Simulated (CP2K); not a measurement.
The system is SbAs.

```
CELL_PARAMETERS angstrom
4.39571 0.00000 0.00000
2.51574 3.60463 0.00000
2.51574 1.31207 3.35736
ATOMIC_POSITIONS crystal
Sb 0.77090 0.77090 0.77090
As 0.22910 0.22910 0.22910
```

The cell is a database's computed one.

Base run:

```yaml
Program: CP2K 2026.2
Functional: PBEsol
Potentials_or_basis: POTENTIAL_UZH Sb GTH-PBE-q5, As GTH-PBE-q5; TZVP-MOLOPT-PBE-GTH basis
Density_cutoff: 6123 eV
k_mesh: 8 × 8 × 8
Occupations: fermi-dirac, width 0.01 eV
Spin: no spin polarisation
```

Its results: band gap on the k mesh none (metal or under the smearing width); pressure 0.6 GPa; largest force 0.362 eV/Å.

Problem. The run is repeated on the same cell with these changes: functional from PBEsol to PBE; eps_default from 1.0E-10 to 1.0E-9. What comes out?

Solution. Band gap on the k mesh none (metal or under the smearing width); pressure 1.9 GPa; largest force 0.256 eV/Å.

Caveats: spin-orbit coupling is left out, which moves the levels of the heavy elements; the basis of atomic orbitals isn't converged, which shifts pressures, moduli and gaps; the potentials were made for another functional, which shifts forces and pressure (some runs).

Wall times with 2 atoms in the input: PBE band structure, 20 s; PBEsol band structure, 23 s. They ran on 2 threads of Arm Neoverse N1. Launch command: `OMP_NUM_THREADS=2 cp2k.psmp -i sbas_bands.inp -o sbas_bands.out`. This isn't a like-for-like benchmark. The hosts were shared, so the times are rough.
